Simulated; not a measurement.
Crystal: NiPt.

```
Pt Ni
1.0
     2.70994    0.00000    0.00000
     0.00000    2.70994    0.00000
     0.00000    0.00000    3.57832
Pt Ni
1 1
Direct
  0.00000 0.00000 0.00000
  0.50000 0.50000 0.50000
```

The cell comes from a database or a generator and needn't be the stable form of this composition.

Base run:

```yaml
Program: an electronic-structure code
Functional: PBEsol
Potentials_or_basis: built-in PAW
Cutoff: 420 eV
Density_cutoff: 1680 eV
k_mesh: 10 × 10 × 8
Occupations: fermi-dirac, width 0.05 eV
Spin: collinear spin, ferromagnetic start
Starting_moments: "[0.0, 1.0] μB"
```

Its results: band gap on the k mesh none (metal or under the smearing width); net moment 1.10 μB per cell; site moments Pt +0.36; Ni +0.76 μB.

The run is repeated on the same cell with these changes: functional from PBEsol to HSEsol; k mesh from 10 × 10 × 8 to 5 × 5 × 4. What comes out?

Band gap on the k mesh none (metal or under the smearing width); net moment 1.57 μB per cell; site moments Pt +0.37; Ni +1.32 μB.

Several settings changed at once, so the effect can't be laid on one alone.

Caveats: some runs use coarse meshes; the magnetic or orbital state may not be the lowest (some runs).

Not every run made on this cell is shown here.

Wall times with 2 atoms in the input: PBEsol single point, 12 s on one thread of Intel Xeon at 2.3 GHz; HSEsol band structure, 6.4 min on 2 threads of AMD EPYC (Zen 3). This isn't a like-for-like benchmark. The hosts were shared, and the program was a development build.
